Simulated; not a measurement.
BaAs2Ru2:

```
CELL_PARAMETERS angstrom
-2.08560 2.08560 6.21246
2.08560 -2.08560 6.21246
2.08560 2.08560 -6.21246
ATOMIC_POSITIONS crystal
Ba 0.00000 0.00000 0.00000
Ru 0.25000 0.75000 0.50000
Ru 0.75000 0.25000 0.50000
As 0.34863 0.34863 0.00000
As 0.65137 0.65137 0.00000
```

The cell is a database's computed one.

| Quantity | Value |
| --- | --- |
| Program | unnamed code |
| Task | relaxation of cell and atoms |
| Functional | BLYP |
| Dispersion | D3(BJ) |
| Potentials or basis | built-in PAW |
| Cutoff | 420 eV (not typed: the program's choice for these potentials) |
| k mesh | 9 × 9 × 9 |
| Occupations | fermi-dirac, width 0.05 eV |
| Spin | no spin polarisation |

At the start: volume 21.62 Å³/atom.

Problem. How do energy, volume and symmetry change on relaxing?

Solution. It ends after 6 steps and the volume is 20.99 Å³/atom (-2.9 %); space group I4/mmm (No. 139, to 0.05 Å).

Step by step:
```csv
step,energy change (eV),largest force (eV/Å),volume (Å³)
1,0.0000,0.7136,108.09
2,-0.0394,0.3580,102.78
3,-0.0609,0.0165,105.12
4,-0.0612,0.0107,105.02
5,-0.0614,0.0004,104.93
6,-0.0609,0.0005,104.93
```

Final structure:
```cif
data_structure
_symmetry_space_group_name_H-M 'P 1'
_symmetry_Int_Tables_number 1
_cell_length_a 6.7111
_cell_length_b 6.7111
_cell_length_c 6.7111
_cell_angle_alpha 143.780
_cell_angle_beta 143.780
_cell_angle_gamma 52.157
_cell_volume 104.93
loop_
_atom_site_label
_atom_site_type_symbol
_atom_site_fract_x
_atom_site_fract_y
_atom_site_fract_z
_atom_site_occupancy
Ba1 Ba 0.00000 0.00000 0.00000 1
Ru1 Ru 0.25000 0.75000 0.50000 1
Ru2 Ru 0.75000 0.25000 0.50000 1
As1 As 0.35441 0.35441 0.00000 1
As2 As 0.64559 0.64559 0.00000 1
```

Caveat: the plane-wave basis is chosen anew once the cell has moved, so the energies of steps on either side of that aren't comparable; the PAW data sets come from PBE, with cores solved anew for the run's functional, which leaves a small shift of forces and pressure.

Time and hardware: the BLYP+D3(BJ) cell relaxation behind this (5 atoms in its input) took 16 s of wall time on 2 threads of AMD EPYC 9R45 (Zen 5), with a peak memory of 0.62 GiB. Launch command: `dft run input.yaml --threads 2 --pin off --max-ram 5632MiB --backend cpu --events-out ev --progress --plain --runs-dir out`. The host was shared with other jobs. The program was a development build.
